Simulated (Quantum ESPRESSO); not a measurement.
TlBr: single point with LDA

TlBr:

```xyz
2
Lattice="3.9800 0.0000 0.0000 0.0000 3.9800 0.0000 0.0000 0.0000 3.9800" Properties=species:S:1:pos:R:3 pbc="T T T"
Tl    0.0000    0.0000    0.0000
Br    1.9900    1.9900    1.9900
```

```yaml
Program: Quantum ESPRESSO 7.5
Task: single point
Functional: LDA
Potentials_or_basis: PseudoDojo 0.4.1 SR LDA standard
Cutoff: 844 eV
Density_cutoff: 3374 eV
k_mesh: 8 × 8 × 8
Occupations: fixed
Spin: no spin polarisation
Form_of_the_LDA: PW92
```

```
Band gap on the k mesh, mean-field level : 1.68 eV, direct
```

Levels at points of the mesh, in eV from the valence-band top:
| k point | band 6 | band 7 | band 8 | band 9 | band 10 | band 11 | band 12 | band 13 | band 14 | band 15 |
| --- | --- | --- | --- | --- | --- | --- | --- | --- | --- | --- |
| (0.00, 0.00, 0.00) | -9.83 | -4.79 | -1.27 | -1.27 | -1.27 | 6.89 | 6.89 | 7.09 | 7.09 | 7.09 |
| (0.00, 0.00, -0.50) | -9.83 | -5.63 | -0.75 | -0.75 | 0.00 | 1.68 | 5.64 | 5.64 | 7.93 | 10.23 |
| (0.00, -0.50, -0.50) | -9.78 | -3.87 | -2.95 | -2.95 | -0.67 | 4.75 | 4.75 | 7.24 | 7.55 | 10.24 |
| (-0.50, -0.50, -0.50) | -9.77 | -2.87 | -1.89 | -1.89 | -1.89 | 1.99 | 1.99 | 1.99 | 12.63 | 12.63 |

Run time: 50 s on 1 thread of Arm Neoverse V1, on a shared host, peak memory 0.08 GiB.

Caveat: spin-orbit coupling is left out, which as a rule narrows the gap of such compounds by several tenths of an eV. A k mesh can miss the band edges.
